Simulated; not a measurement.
CuF2:

```
CELL_PARAMETERS angstrom
3.32000 0.00000 0.00000
0.00000 4.54000 0.00000
-2.78687 0.00000 4.55893
ATOMIC_POSITIONS crystal
Cu 0.00000 0.50000 0.50000
Cu 0.00000 0.00000 0.00000
F 0.25600 0.20000 0.80000
F 0.74400 0.70000 0.70000
F 0.74400 0.80000 0.20000
F 0.25600 0.30000 0.30000
```

* Program: an electronic-structure code
* Task: relaxation of cell and atoms
* Functional: PBEsol
* Potentials or basis: built-in PAW
* Cutoff: 420 eV (not typed: the program's choice for these potentials)
* k mesh: 9 × 6 × 6
* Occupations: fermi-dirac, width 0.05 eV
* Spin: no spin polarisation

At the start: volume 11.45 Å³/atom.

**Question.** How do energy, volume and symmetry change on relaxing?

**Answer.** It ends after 11 steps and the volume is 11.37 Å³/atom (-0.7 %); space group P2_1/c (No. 14, to 0.05 Å).

Step by step:
| step | energy change (eV) | largest force (eV/Å) | volume (Å³) |
| --- | --- | --- | --- |
| 1 | 0.0000 | 0.2253 | 68.72 |
| 2 | -0.0132 | 0.1632 | 68.65 |
| 3 | -0.0255 | 0.0333 | 68.25 |
| 4 | -0.0243 | 0.0086 | 68.53 |
| 5 | -0.0253 | 0.0030 | 68.35 |
| 6 | -0.0253 | 0.0037 | 68.35 |
| 7 | -0.0256 | 0.0035 | 68.35 |
| 8 | -0.0261 | 0.0036 | 68.25 |
| 9 | -0.0258 | 0.0037 | 68.25 |
| 10 | -0.0259 | 0.0006 | 68.24 |
| 11 | -0.0258 | 0.0006 | 68.24 |

Final structure:
```xyz
6
Lattice="3.2200 0.0000 -0.0143 0.0000 4.6155 0.0000 -2.7225 0.0000 4.6038" Properties=species:S:1:pos:R:3 pbc="T T T"
Cu   -1.3613    2.3077    2.3019
Cu    0.0000    0.0000    0.0000
F    -1.3619    0.9569    3.6478
F     0.4981    3.2646    3.2437
F     1.8593    3.6586    0.9418
F    -0.0006    1.3508    1.3458
```

Caveat: the plane-wave basis is chosen anew once the cell has moved, so the energies of steps on either side of that aren't comparable; the pressure holds a Pulay correction of +0.8 GPa for the finite cutoff; the run has no spin polarisation; the PAW data sets come from PBE, with cores solved anew for the run's functional, which leaves a small shift of forces and pressure.

Timing: a run of the PBEsol cell relaxation behind this (6 atoms in its input) took 1.9 min on one thread of Intel Xeon at 2.3 GHz, with a peak memory of 0.54 GiB. The command was `dft run input.yaml --threads 1 --pin off --max-ram 3584MiB --backend cpu --events-out ev --progress --plain --runs-dir out`. The host was shared with other jobs. The program was a development build.
